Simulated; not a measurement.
E(q) of LuFeC2 (Amm2)

```xyz
4
Lattice="3.4536 0.0000 0.0000 0.0000 2.2488 2.9564 0.0000 -2.2488 2.9564" Properties=species:S:1:pos:R:3 pbc="T T T"
Lu    0.0000    0.0000    5.8669
Fe    1.7268    0.0000    2.3136
C     1.7268    0.7041    4.1433
C     1.7268   -0.7041    4.1433
```

The source of the geometry is a structure from the Materials Project; atoms and cell stay fixed.

Settings: LDA, 6×6×6 k mesh, Fermi–Dirac smearing of 0.08 eV. PAW means the program on its default frozen-core files. Site moments are integrated in spheres about the atoms. Start moments (μB): Fe2 0.7.

Flat spirals without spin–orbit coupling: moments start in the xy plane and turn about z by q·R from cell to cell, and their directions inside a cell are free. q runs from Γ to Y = (0.000, 0.500, 0.500) in reciprocal cell vectors. Energies count from each method's run at q = 0. Each q is a vector of the k mesh, and the mesh is shifted by q/2 where needed, so that both spin components are sampled on the same points as at q = 0.

Task: Where along the line is the energy lowest?

Result: q = 0 is the lowest point, but the next lies within 4.0 meV per cell, which this mesh may not resolve.
```
fraction of Γ–Y  |q| (1/Å)  ΔF PAW (meV/cell)  largest moment, PAW (μB)
          0.000      0.000                0.0                      0.66
          0.333      0.354               +0.2                      0.60
          0.667      0.708               +2.9                      0.47
          1.000      1.063               +1.9                      0.49
```

Task: A further pair of PAW runs: cone of 60 degrees at 0.667 of the way from Γ to Y (directions held, energy taken at the target), against the same at q = 0. What is the energy difference?

Result: +2.5 meV/cell, with a largest moment of 0.51 μB.

The PAW files were made with PBE; the program remakes their cores once for the run's functional and then keeps them frozen. The runs typed with the search for lower states off end where their start leads. Spin–orbit coupling is left out although heavy atoms are present. These are results for the start and cell typed. The real compound can order otherwise, in a larger cell, or not at all, since semilocal functionals at zero temperature often overstate magnetism.

Timing: 6 timed runs behind this (inputs of 4 atoms) took 21 s to 1.7 min of wall time each (median 29 s), on 2 threads of Intel Xeon 6975P-C (Granite Rapids). Launch command: `dft run input.yaml --threads 2 --pin off --max-ram 6144MiB --backend cpu --events-out ev --progress --plain --runs-dir out`. The hosts were shared, and the program was a development build.
